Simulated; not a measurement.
The system is RbVF3.

```xyz
5
Lattice="4.1820 0.0000 0.0000 0.0000 4.1820 0.0000 0.0000 0.0000 4.1820" Properties=species:S:1:pos:R:3 pbc="T T T"
Rb    0.0000    0.0000    0.0000
V     2.0910    2.0910    2.0910
F     2.0910    0.0000    2.0910
F     0.0000    2.0910    2.0910
F     2.0910    2.0910    0.0000
```

Base run:

- Program: an electronic-structure code
- Functional: PBE
- Potentials or basis: built-in PAW
- Cutoff: 420 eV (not typed: the program's choice for these potentials)
- k mesh: 7 × 7 × 7
- Occupations: fermi-dirac, width 0.05 eV
- Spin: no spin polarisation

Its results: band gap on the k mesh none (metal or under the smearing width); pressure -0.8 GPa.

Question: The run is repeated on the same cell with these changes: spin from no spin polarisation to collinear spin, random start. What comes out?

Answer: Band gap on the k mesh 0.87 eV, indirect (least direct gap 1.21 eV); pressure 2.7 GPa; net moment 3.00 μB per cell; site moments Rb +0.00; V +2.23; F +0.03 μB.

Caveats: an odd number of electrons without spin polarisation forces a metal (some runs); a magnetic or distorted state may lie lower (some runs); semilocal functionals often make such compounds metallic where correlation or magnetic order opens a gap, which also shifts bond lengths (some runs); odd divisions of the mesh miss points on the zone boundary, where band edges often lie, so the gap on the mesh can be too wide (some runs).

A k mesh can miss the band edges.

Of two timed runs behind this (PBE single point; inputs of 5 atoms), the shorter took 1.4 s of wall time and the longer 3.6 s, on 2 threads of Arm Neoverse V1. Launch command: `dft run input.yaml --threads 2 --pin off --max-ram 5632MiB --backend cpu --events-out ev --progress --plain --runs-dir out`. The hosts were shared with other jobs. The program was a development build.
